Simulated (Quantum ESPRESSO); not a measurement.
# NiPt (P4/mmm) in Quantum ESPRESSO: further runs

Runs on NiPt. Level: PBEsol. Tasks: band structure.

All numbers are computed with Quantum ESPRESSO 7.5; they aren't measurements. Logs are shortened: lines on timing, memory, paths and dates and some standing lists are left out, and cuts for length are marked.

## 1. The crystal as given

It takes space group P4/mmm (No. 123, tetragonal). The conventional cell has a = 2.710 Å, b = 2.710 Å, c = 3.578 Å, α = 90.00°, β = 90.00°, γ = 90.00°. Pt (site symmetry 4/mmm) is surrounded by 8 Ni at 2.62 Å and 4 Pt at 2.71 Å. Around Ni (site symmetry 4/mmm) lie 8 Pt at 2.62 Å and 4 Ni at 2.71 Å.

The cell comes from a database or a generator and needn't be the stable form of this composition.

## 2. Band structure, PBEsol, collinear spin, ferromagnetic start

The input, pw.in:

```
&CONTROL
  calculation = 'scf'
  prefix = 'pwscf'
  outdir = './tmp'
  pseudo_dir = './pseudo'
  tprnfor = .true.
  tstress = .true.
  disk_io = 'low'
/
&SYSTEM
  ibrav = 0
  celldm(1) = 8
  nat = 2
  ntyp = 2
  ecutwfc = 98
  nbnd = 29
  occupations = 'smearing'
  smearing = 'fd'
  degauss = 0.00367493
  nspin = 2
  starting_magnetization(1) = 0
  starting_magnetization(2) = 0.0556
/
&ELECTRONS
  conv_thr = 4d-10
  electron_maxstep = 120
  mixing_beta = 0.3
/
ATOMIC_SPECIES
Pt   195.0840 Pt.upf
Ni    58.6934 Ni.upf
CELL_PARAMETERS alat
  0.6401305031342   0.0000000000000   0.0000000000000
  0.0000000000000   0.6401305031342   0.0000000000000
  0.0000000000000   0.0000000000000   0.8452555982839
ATOMIC_POSITIONS crystal
Pt     0.0000000000    0.0000000000    0.0000000000
Ni     0.5000000000    0.5000000000    0.5000000000
K_POINTS automatic
8 8 7 0 0 0
```

The input, bands.in:

```
&CONTROL
  calculation = 'bands'
  prefix = 'pwscf'
  outdir = './tmp'
  pseudo_dir = './pseudo'
  disk_io = 'low'
  verbosity = 'high'
/
&SYSTEM
  ibrav = 0
  celldm(1) = 8
  nat = 2
  ntyp = 2
  ecutwfc = 98
  nbnd = 29
  occupations = 'smearing'
  smearing = 'fd'
  degauss = 0.00367493
  nspin = 2
  starting_magnetization(1) = 0
  starting_magnetization(2) = 0.0556
/
&ELECTRONS
  conv_thr = 1d-08
  electron_maxstep = 120
  mixing_beta = 0.3
  diago_full_acc = .true.
  startingwfc = 'random'
/
ATOMIC_SPECIES
Pt   195.0840 Pt.upf
Ni    58.6934 Ni.upf
CELL_PARAMETERS alat
  0.6401305031342   0.0000000000000   0.0000000000000
  0.0000000000000   0.6401305031342   0.0000000000000
  0.0000000000000   0.0000000000000   0.8452555982839
ATOMIC_POSITIONS crystal
Pt     0.0000000000    0.0000000000    0.0000000000
Ni     0.5000000000    0.5000000000    0.5000000000
K_POINTS crystal
60
 0.0000000000  0.0000000000  0.0000000000 1
 0.0000000000  0.0833333333  0.0000000000 1
 0.0000000000  0.1666666667  0.0000000000 1
 0.0000000000  0.2500000000  0.0000000000 1
 0.0000000000  0.3333333333  0.0000000000 1
 0.0000000000  0.4166666667  0.0000000000 1
 0.0000000000  0.5000000000  0.0000000000 1
 0.0833333333  0.5000000000  0.0000000000 1
 0.1666666667  0.5000000000  0.0000000000 1
 0.2500000000  0.5000000000  0.0000000000 1
 0.3333333333  0.5000000000  0.0000000000 1
 0.4166666667  0.5000000000  0.0000000000 1
 0.5000000000  0.5000000000  0.0000000000 1
 0.4444444444  0.4444444444  0.0000000000 1
 0.3888888889  0.3888888889  0.0000000000 1
 0.3333333333  0.3333333333  0.0000000000 1
 0.2777777778  0.2777777778  0.0000000000 1
 0.2222222222  0.2222222222  0.0000000000 1
 0.1666666667  0.1666666667  0.0000000000 1
 0.1111111111  0.1111111111  0.0000000000 1
 0.0555555556  0.0555555556  0.0000000000 1
 0.0000000000  0.0000000000  0.0000000000 1
 0.0000000000  0.0000000000  0.1250000000 1
 0.0000000000  0.0000000000  0.2500000000 1
 0.0000000000  0.0000000000  0.3750000000 1
 0.0000000000  0.0000000000  0.5000000000 1
 0.0000000000  0.0833333333  0.5000000000 1
 0.0000000000  0.1666666667  0.5000000000 1
 0.0000000000  0.2500000000  0.5000000000 1
 0.0000000000  0.3333333333  0.5000000000 1
 0.0000000000  0.4166666667  0.5000000000 1
 0.0000000000  0.5000000000  0.5000000000 1
 0.0833333333  0.5000000000  0.5000000000 1
 0.1666666667  0.5000000000  0.5000000000 1
 0.2500000000  0.5000000000  0.5000000000 1
 0.3333333333  0.5000000000  0.5000000000 1
 0.4166666667  0.5000000000  0.5000000000 1
 0.5000000000  0.5000000000  0.5000000000 1
 0.4500000000  0.4500000000  0.5000000000 1
 0.4000000000  0.4000000000  0.5000000000 1
 0.3500000000  0.3500000000  0.5000000000 1
 0.3000000000  0.3000000000  0.5000000000 1
 0.2500000000  0.2500000000  0.5000000000 1
 0.2000000000  0.2000000000  0.5000000000 1
 0.1500000000  0.1500000000  0.5000000000 1
 0.1000000000  0.1000000000  0.5000000000 1
 0.0500000000  0.0500000000  0.5000000000 1
 0.0000000000  0.0000000000  0.5000000000 1
 0.0000000000  0.5000000000  0.0000000000 1
 0.0000000000  0.5000000000  0.1000000000 1
 0.0000000000  0.5000000000  0.2000000000 1
 0.0000000000  0.5000000000  0.3000000000 1
 0.0000000000  0.5000000000  0.4000000000 1
 0.0000000000  0.5000000000  0.5000000000 1
 0.5000000000  0.5000000000  0.0000000000 1
 0.5000000000  0.5000000000  0.1000000000 1
 0.5000000000  0.5000000000  0.2000000000 1
 0.5000000000  0.5000000000  0.3000000000 1
 0.5000000000  0.5000000000  0.4000000000 1
 0.5000000000  0.5000000000  0.5000000000 1
```

Potentials or basis: PseudoDojo 0.4.1 SR PBEsol standard.

Command:

```console
OMP_NUM_THREADS=1 mpirun -n 2 pw.x -nk 2 -in pw.in > pw.out
OMP_NUM_THREADS=1 mpirun -n 2 pw.x -nk 2 -in bands.in > bands.out
```

pw.out:

```text
This program is part of the open-source Quantum ESPRESSO suite
     for quantum simulation of materials; please cite
         "P. Giannozzi et al., J. Phys.:Condens. Matter 21 395502 (2009);
         "P. Giannozzi et al., J. Phys.:Condens. Matter 29 465901 (2017);
         "P. Giannozzi et al., J. Chem. Phys. 152 154105 (2020);
     in publications or presentations arising from this work. More details at

     Message from routine setup:
     using ibrav=0 with symmetry is DISCOURAGED, use correct ibrav instead

     K-points division:     npool     =       2
     Subspace diagonalization in iterative solution of the eigenvalue problem:
     a serial algorithm will be used

     G-vector sticks info
     --------------------
     sticks:   dense  smooth     PW     G-vecs:    dense   smooth      PW
     Sum         821     821    241                23207    23207    3831

     Using Slab Decomposition

     bravais-lattice index     =            0
     lattice parameter (alat)  =       8.0000  a.u.
     unit-cell volume          =     177.3352 (a.u.)^3
     number of atoms/cell      =            2
     number of atomic types    =            2
     number of electrons       =        36.00
     number of Kohn-Sham states=           29
     kinetic-energy cutoff     =      98.0000  Ry
     charge density cutoff     =     392.0000  Ry
     scf convergence threshold =      4.0E-10
     mixing beta               =       0.3000
     number of iterations used =            8  plain     mixing
     Exchange-correlation= PBESOL
                           (   1   4  10   8   0   0   0)

     celldm(1)=   8.000000  celldm(2)=   0.000000  celldm(3)=   0.000000
     celldm(4)=   0.000000  celldm(5)=   0.000000  celldm(6)=   0.000000

     crystal axes: (cart. coord. in units of alat)
               a(1) = (   0.640131   0.000000   0.000000 )
               a(2) = (   0.000000   0.640131   0.000000 )
               a(3) = (   0.000000   0.000000   0.845256 )

     reciprocal axes: (cart. coord. in units 2 pi/alat)
               b(1) = (  1.562181  0.000000  0.000000 )
               b(2) = (  0.000000  1.562181  0.000000 )
               b(3) = (  0.000000  0.000000  1.183074 )

     PseudoPot. # 1 for Pt read from file:
     Pt.upf
     Pseudo is Norm-conserving + core correction, Zval = 18.0
     Generated using ONCVPSP code by D. R. Hamann
     Using radial grid of 1358 points,  8 beta functions with:
                l(1) =   0
                l(2) =   0
                l(3) =   1
                l(4) =   1
                l(5) =   2
                l(6) =   2
                l(7) =   3
                l(8) =   3

     PseudoPot. # 2 for Ni read from file:
     Ni.upf
     Pseudo is Norm-conserving + core correction, Zval = 18.0
     Generated using ONCVPSP code by D. R. Hamann
     Using radial grid of 1356 points,  6 beta functions with:
                l(1) =   0
                l(2) =   0
                l(3) =   1
                l(4) =   1
                l(5) =   2
                l(6) =   2

     atomic species   valence    mass     pseudopotential
     Pt               18.00   195.08400     Pt( 1.00)
     Ni               18.00    58.69340     Ni( 1.00)

     Starting magnetic structure
     atomic species   magnetization
     Pt              0.000
     Ni              0.056

     16 Sym. Ops., with inversion, found

   Cartesian axes

     site n.     atom                  positions (alat units)
         1        Pt     tau(   1) = (   0.0000000   0.0000000   0.0000000  )
         2        Ni     tau(   2) = (   0.3200653   0.3200653   0.4226278  )

     number of k points=    60  Fermi-Dirac smearing, width (Ry)=  0.0037
                       cart. coord. in units 2pi/alat
        k(    1) = (   0.0000000   0.0000000   0.0000000), wk =   0.0022321
        k(    2) = (   0.0000000   0.0000000   0.1690106), wk =   0.0044643
        k(    3) = (   0.0000000   0.0000000   0.3380212), wk =   0.0044643
        k(    4) = (   0.0000000   0.0000000   0.5070318), wk =   0.0044643
        k(    5) = (   0.0000000   0.1952727   0.0000000), wk =   0.0089286
        k(    6) = (   0.0000000   0.1952727   0.1690106), wk =   0.0178571
[... 52 lines left out ...]
        k(   59) = (  -0.7810907  -0.7810907   0.3380212), wk =   0.0044643
        k(   60) = (  -0.7810907  -0.7810907   0.5070318), wk =   0.0044643

     Dense  grid:    23207 G-vectors     FFT dimensions: (  36,  36,  45)

     Generating pointlists ...
     new r_m :   0.2554 (alat units)  2.0436 (a.u.) for type    1
     new r_m :   0.2554 (alat units)  2.0436 (a.u.) for type    2

     Initial potential from superposition of free atoms

     starting charge      35.9997, renormalised to      36.0000
     Starting wfcs are   20 randomized atomic wfcs +    9 random wfcs

     Self-consistent Calculation

     iteration #  1     ecut=    98.00 Ry     beta= 0.30
     Davidson diagonalization with overlap
     ethr =  1.00E-02,  avg # of iterations =  4.2

     total energy              =    -595.79355115 Ry
     estimated scf accuracy    <       1.79708641 Ry

     total magnetization       =     0.32 Bohr mag/cell
     absolute magnetization    =     0.33 Bohr mag/cell

     iteration #  2     ecut=    98.00 Ry     beta= 0.30
     Davidson diagonalization with overlap
     ethr =  4.99E-03,  avg # of iterations =  1.5

     total energy              =    -596.01312823 Ry
     estimated scf accuracy    <       4.68391993 Ry

     total magnetization       =     1.27 Bohr mag/cell
     absolute magnetization    =     1.30 Bohr mag/cell

     iteration #  3     ecut=    98.00 Ry     beta= 0.30
     Davidson diagonalization with overlap
     ethr =  4.99E-03,  avg # of iterations =  1.0

     total energy              =    -596.42566460 Ry
     estimated scf accuracy    <       0.00724369 Ry

     total magnetization       =     0.89 Bohr mag/cell
     absolute magnetization    =     0.91 Bohr mag/cell
[... 105 lines left out ...]
     total energy              =    -596.42797075 Ry
     estimated scf accuracy    <          2.0E-09 Ry

     total magnetization       =     1.10 Bohr mag/cell
     absolute magnetization    =     1.18 Bohr mag/cell

     iteration # 15     ecut=    98.00 Ry     beta= 0.30
     Davidson diagonalization with overlap
     ethr =  5.60E-12,  avg # of iterations =  1.0

     total energy              =    -596.42797075 Ry
     estimated scf accuracy    <          9.0E-10 Ry

     total magnetization       =     1.10 Bohr mag/cell
     absolute magnetization    =     1.18 Bohr mag/cell

     iteration # 16     ecut=    98.00 Ry     beta= 0.30
     Davidson diagonalization with overlap
     ethr =  2.50E-12,  avg # of iterations =  2.0

     Magnetic moment per site  (integrated on atomic sphere of radius R)
     atom   1 (R=0.255)  charge= 15.5722  magn=  0.3496
     atom   2 (R=0.255)  charge= 16.9372  magn=  0.7810

     End of self-consistent calculation

     Number of k-points >= 100: set verbosity='high' to print the bands.

     the Fermi energy is    20.9445 ev

!    total energy              =    -596.42797075 Ry
     estimated scf accuracy    <          4.9E-12 Ry
     smearing contrib. (-TS)   =      -0.00183686 Ry
     internal energy E=F+TS    =    -596.42613389 Ry

     The total energy is F=E-TS. E is the sum of the following terms:
     one-electron contribution =    -222.51347157 Ry
     hartree contribution      =     135.52760229 Ry
     xc contribution           =     -89.73927949 Ry
     ewald contribution        =    -419.70098512 Ry

     total magnetization       =     1.10 Bohr mag/cell
     absolute magnetization    =     1.18 Bohr mag/cell

     convergence has been achieved in  16 iterations

     Forces acting on atoms (cartesian axes, Ry/au):

     atom    1 type  1   force =     0.00000000    0.00000000    0.00000000
     atom    2 type  2   force =     0.00000000    0.00000000    0.00000000

     Total force =     0.000000     Total SCF correction =     0.000000

     Computing stress (Cartesian axis) and pressure

          total   stress  (Ry/bohr**3)                   (kbar)     P=      -55.40
  -0.00039656   0.00000000   0.00000000          -58.34        0.00        0.00
   0.00000000  -0.00039656   0.00000000            0.00      -58.34        0.00
   0.00000000   0.00000000  -0.00033670            0.00        0.00      -49.53

=------------------------------------------------------------------------------=
   JOB DONE.
=------------------------------------------------------------------------------=
```

It took 2.3 min on 2 MPI ranks of Arm Neoverse V2, shared host; peak memory 0.3 GiB.

What came out:

```yaml
Free_energy: -8114.8159 eV
Pressure: -5.5 GPa
Band_gap_on_the_k_mesh: none (metal or under the smearing width)
Net_moment: 1.10 μB per cell
Absolute_moment: 1.18 μB per cell
Site_moments: Pt +0.35; Ni +0.78 μB
Valence_electrons_inside_the_program's_atomic_spheres: Pt 15.57; Ni 16.94
```

Levels at the corners of the path, in eV from the Fermi level:
Spin up:
```
point  band 14  band 15  band 16  band 17  band 18  band 19  band 20  band 21  band 22  band 23
    Γ    -2.28    -1.71    -1.13    -0.20    -0.13    -0.13     2.98    10.80    11.63    11.63
    X    -2.58    -2.58    -1.88    -1.76    -1.44     0.23     2.29    10.93    11.29    13.88
    M    -0.68    -0.16    -0.16    -0.16     0.79     1.55     1.55     7.84     9.77    11.26
    Γ    -2.28    -1.71    -1.13    -0.20    -0.13    -0.13     2.98    10.80    11.63    11.63
    Z    -2.07    -2.07    -1.92    -1.92    -1.74    -1.31    -0.66    15.67    16.29    16.59
    R    -2.16    -0.80    -0.50    -0.44    -0.34    -0.15    -0.10     5.05     6.98    16.72
    A    -2.97    -1.46    -1.34    -0.80     0.79     7.11     7.11     7.15     8.49     9.05
    Z    -2.07    -2.07    -1.92    -1.92    -1.74    -1.31    -0.66    15.67    16.29    16.59
    X    -2.58    -2.58    -1.88    -1.76    -1.44     0.23     2.29    10.93    11.29    13.88
    R    -2.16    -0.80    -0.50    -0.44    -0.34    -0.15    -0.10     5.05     6.98    16.72
    M    -0.68    -0.16    -0.16    -0.16     0.79     1.55     1.55     7.84     9.77    11.26
    A    -2.97    -1.46    -1.34    -0.80     0.79     7.11     7.11     7.15     8.49     9.05
```
Spin down:
```tsv
point	band 13	band 14	band 15	band 16	band 17	band 18	band 19	band 20	band 21	band 22
Γ	-2.59	-1.63	-1.11	-0.56	0.30	0.60	0.60	2.99	10.99	11.68
X	-2.37	-2.00	-2.00	-1.17	-1.08	-0.78	0.84	2.50	11.07	11.53
M	-0.03	0.01	0.40	0.67	0.67	1.06	1.56	1.56	8.10	9.97
Γ	-2.59	-1.63	-1.11	-0.56	0.30	0.60	0.60	2.99	10.99	11.68
Z	-2.09	-1.81	-1.81	-1.16	-0.96	-0.96	-0.46	-0.41	15.82	16.35
R	-2.65	-1.53	-0.46	-0.33	-0.07	0.30	0.38	0.52	5.42	7.21
A	-2.19	-2.19	-1.13	-0.83	0.01	1.07	7.31	7.37	7.37	8.74
Z	-2.09	-1.81	-1.81	-1.16	-0.96	-0.96	-0.46	-0.41	15.82	16.35
X	-2.37	-2.00	-2.00	-1.17	-1.08	-0.78	0.84	2.50	11.07	11.53
R	-2.65	-1.53	-0.46	-0.33	-0.07	0.30	0.38	0.52	5.42	7.21
M	-0.03	0.01	0.40	0.67	0.67	1.06	1.56	1.56	8.10	9.97
A	-2.19	-2.19	-1.13	-0.83	0.01	1.07	7.31	7.37	7.37	8.74
```

Caveat: spin-orbit coupling is left out, which moves the levels of the heavy elements.

## 3. Band structure, PBEsol, non-collinear spin, ferromagnetic start, spin-orbit coupling

pw.in: that of step 2 with these lines changed.

```diff
@@ -15,3 +15,3 @@
   ecutwfc = 98
-  nbnd = 29
+  nbnd = 58
   occupations = 'smearing'
@@ -19,5 +19,8 @@
   degauss = 0.00367493
-  nspin = 2
+  noncolin = .true.
+  lspinorb = .true.
   starting_magnetization(1) = 0
   starting_magnetization(2) = 0.0556
+  angle1(2) = 90
+  angle2(2) = 0
 /
```

bands.in: that of step 2 with these lines changed.

```diff
@@ -14,3 +14,3 @@
   ecutwfc = 98
-  nbnd = 29
+  nbnd = 58
   occupations = 'smearing'
@@ -18,5 +18,8 @@
   degauss = 0.00367493
-  nspin = 2
+  noncolin = .true.
+  lspinorb = .true.
   starting_magnetization(1) = 0
   starting_magnetization(2) = 0.0556
+  angle1(2) = 90
+  angle2(2) = 0
 /
```

Potentials or basis: PseudoDojo 0.4 FR PBEsol standard.

Command:

```console
OMP_NUM_THREADS=1 mpirun -n 2 pw.x -nk 2 -in pw.in > pw.out
OMP_NUM_THREADS=1 mpirun -n 2 pw.x -nk 2 -in bands.in > bands.out
```

Wall time 8.4 min (2 MPI ranks of Arm Neoverse V2, shared host); peak memory 0.74 GiB.

Results (log left out):

| Property | Result |
| --- | --- |
| Free energy | -8120.2685 eV |
| Pressure | -5.6 GPa |
| Band gap on the k mesh | none (metal or under the smearing width) |
| Net moment | 0.96 μB per cell |
| Absolute moment | 1.04 μB per cell |

Stress tensor (GPa, compression positive):
```
-6.02  0.00  0.00
 0.00 -5.99  0.00
 0.00  0.00 -4.73
```

Levels at the corners of the path, in eV from the Fermi level:
```csv
point,band 33,band 34,band 35,band 36,band 37,band 38,band 39,band 40
Γ,-0.33,-0.16,0.00,0.20,0.68,0.72,2.81,2.83
X,-1.37,-1.13,-1.13,-0.82,0.26,0.81,2.30,2.47
M,0.55,0.66,0.96,0.96,0.97,1.13,1.88,1.88
Γ,-0.33,-0.16,0.00,0.20,0.68,0.72,2.81,2.83
Z,-1.59,-1.25,-1.20,-1.00,-0.96,-0.54,-0.48,-0.35
R,-0.21,-0.12,-0.08,-0.08,-0.06,0.24,0.43,0.57
A,-0.73,-0.01,0.76,0.99,6.09,6.12,7.14,7.28
Z,-1.59,-1.25,-1.20,-1.00,-0.96,-0.54,-0.48,-0.35
X,-1.37,-1.13,-1.13,-0.82,0.26,0.81,2.30,2.47
R,-0.21,-0.12,-0.08,-0.08,-0.06,0.24,0.43,0.57
M,0.55,0.66,0.96,0.96,0.97,1.13,1.88,1.88
A,-0.73,-0.01,0.76,0.99,6.09,6.12,7.14,7.28
```

Moments on the atoms (μB; x, y, z):
```
Pt  0.30 0.00 0.00
Ni  0.69 0.00 0.00
```

Caveat: non-collinear GGA energies in this program can be off by tens of meV an atom and hang on the start.
